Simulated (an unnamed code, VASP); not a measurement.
One calculation of TlCl, two programs

File run.py:

```python
from ase.calculators.vasp import Vasp
from ase.dft.bandgap import bandgap
from ase.io import read

atoms = read('TlCl.cif', primitive_cell=True, subtrans_included=False)
calc = Vasp(
    directory='calc',
    xc='pbe',
    pp='PBE',
    setups='minimal',
    prec='Accurate',
    encut=500,
    ediff=1e-06,
    ismear=0,
    sigma=0.05,
    lreal=False,
    lasph=True,
    nelm=60,
    algo='Normal',
    isif=2,
    lwave=False,
    lcharg=False,
    kpts=[7, 7, 7],
    gamma=True,
)
atoms.calc = calc

print('energy (eV):', atoms.get_potential_energy())
print('free energy (eV):', atoms.get_potential_energy(force_consistent=True))
print('forces (eV/A):')
print(atoms.get_forces())
print('stress (eV/A^3, Voigt):', atoms.get_stress())
print('Fermi level (eV):', calc.get_fermi_level())
gap, top, bottom = bandgap(calc)
print('band gap (eV):', gap, 'from (spin, k, band)', top, 'to', bottom)
```

File TlCl.cif:

```cif
data_TlCl
_cell_length_a 3.83400000
_cell_length_b 3.83400000
_cell_length_c 3.83400000
_cell_angle_alpha 90.00000000
_cell_angle_beta 90.00000000
_cell_angle_gamma 90.00000000
_space_group_name_H-M_alt 'Pm-3m'
_space_group_name_Hall '-P 4 2 3'
_space_group_IT_number 221
loop_
_space_group_symop_operation_xyz
'x,y,z'
'-x,-y,-z'
'-y,x,z'
'y,-x,-z'
'-x,-y,z'
'x,y,-z'
'y,-x,z'
'-y,x,-z'
'x,-y,-z'
'-x,y,z'
'-y,-x,-z'
'y,x,z'
'-x,y,-z'
'x,-y,z'
'y,x,-z'
'-y,-x,z'
'z,x,y'
'-z,-x,-y'
'z,-y,x'
'-z,y,-x'
'z,-x,-y'
'-z,x,y'
'z,y,-x'
'-z,-y,x'
'-z,x,-y'
'z,-x,y'
'-z,-y,-x'
'z,y,x'
'-z,-x,y'
'z,x,-y'
'-z,y,x'
'z,-y,-x'
'y,z,x'
'-y,-z,-x'
'x,z,-y'
'-x,-z,y'
'-y,z,-x'
'y,-z,x'
'-x,z,y'
'x,-z,-y'
'-y,-z,x'
'y,z,-x'
'-x,-z,-y'
'x,z,y'
'y,-z,-x'
'-y,z,x'
'x,-z,y'
'-x,z,-y'
loop_
_atom_site_label
_atom_site_type_symbol
_atom_site_symmetry_multiplicity
_atom_site_Wyckoff_symbol
_atom_site_fract_x
_atom_site_fract_y
_atom_site_fract_z
_atom_site_occupancy
Tl1 Tl 1 a 0.0000000000 0.0000000000 0.0000000000 1
Cl1 Cl 1 b 0.5000000000 0.5000000000 0.5000000000 1
```

input.yaml

```yaml
crystal:
  lattice:
    - [3.834, 0.0, 0.0]
    - [0.0, 3.834, 0.0]
    - [0.0, 0.0, 3.834]
  atoms:
    - { symbol: Tl, position: [0.0, 0.0, 0.0] }
    - { symbol: Cl, position: [0.5, 0.5, 0.5] }
hamiltonian:
  xc: pbe
  pseudopotentials: { kind: paw }
kpoints:
  mp_grid: { grid: [7, 7, 7] }
scf:
  occupations: { method: gaussian, width: 0.05 }
output:
  forces: true
  stress: true
  eigenvalues: true
  write_density: true
  write_potential: true
  elf: true
  volumetric_format: npy
```

Alike in both runs: task single point; functional PBE; k mesh 7 × 7 × 7; occupations gaussian, width 0.05 eV; no spin polarisation.

|  | VASP | unnamed code |
| --- | --- | --- |
| version | VASP 6.6.1 | unnamed code |
| potentials or method | VASP PAW PBE potentials, release 64 (Tl, Cl) | unnamed-code PAW |
| plane-wave cutoff (eV) | 500 | 420 |
| valence electrons in the cell | 10 | 20 |

```tsv
	VASP	unnamed code	unnamed code less VASP
gap on the k mesh at the Fermi level (eV)	2.54	2.54	-0.003
least direct gap on the mesh (eV)	2.54	2.54	-0.003
pressure (GPa)	0.6	1.3	+0.65
```

The two sets of potentials don't hold the same shells in valence.

Caveats: spin-orbit coupling is left out, which as a rule narrows the gap of such compounds by several tenths of an eV; an odd mesh through Γ misses points on the zone boundary, where band edges often lie (VASP); odd divisions of the mesh miss points on the zone boundary, where band edges often lie, so the gap on the mesh can be too wide (unnamed code). PBE gaps usually lie below the measured ones, often by a third to a half.

How long it took:

|  | VASP | unnamed code |
| --- | --- | --- |
| wall time | not given | 2.2 s |
| run on | 1 core | 2 threads |
| processor | Intel Xeon Platinum 8488C (Sapphire Rapids) | Intel Xeon at 2.5 GHz (Skylake/Cascade Lake) |
| launch command | `python run.py` | `dft run input.yaml --threads 2 --pin off --max-ram 5632MiB --backend cpu --events-out ev --progress --plain --runs-dir out` |

Each run was timed once on a host shared with other jobs, which can slow it. A time includes anything else that the run computed. The unnamed code was a development build. These times show the scale of the cost.
